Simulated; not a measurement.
Runs of the program on MgSe. It takes space group Fm-3m (No. 225, cubic). The conventional cell has a = 5.451 Å, b = 5.451 Å, c = 5.451 Å, α = 90.00°, β = 90.00°, γ = 90.00°. Se (site symmetry m-3m) is surrounded by 6 Mg at 2.73 Å. Mg (site symmetry m-3m) is surrounded by 6 Se at 2.73 Å.

```tsv
task	level	k mesh	atoms under strain	gap on the mesh (eV)	pressure (GPa)
phonons	PBE	6 × 6 × 6	-	1.82	-
elastic constants	PBE	6 × 6 × 6	relaxed	1.82	2.1
elastic constants	PBEsol	6 × 6 × 6	relaxed	1.77	(a)
Born charges and dielectric tensor	LDA	8 × 8 × 8	-	1.66	-
phonons	PBEsol	6 × 6 × 6	-	1.77	-
Born charges and dielectric tensor	PBE	8 × 8 × 8	-	1.82	-
```

Alike in all rows: potentials or basis built-in PAW; no spin polarisation; cell as given; cutoff (eV) 420; smearing fixed.

Q: Estimate the missing entries.

A: (a) 0.0.

Caveats: the PAW data sets come from PBE, with cores solved anew for the run's functional, which leaves a small shift of forces and pressure (some runs).

A k mesh can miss the band edges, and the runs leave out spin-orbit coupling on Se.

Time and hardware: 6 timed runs behind this took 4.2 to 24 s of wall time each (median 17 s), on 2 threads of Arm Neoverse V1. Among them: PBEsol elastic-constant run (2 atoms), 4.2 s; PBE phonon run, 17 s. The times give a sense of scale, and aren't a controlled comparison. The hosts were shared, so the times are rough. The program was a development build.
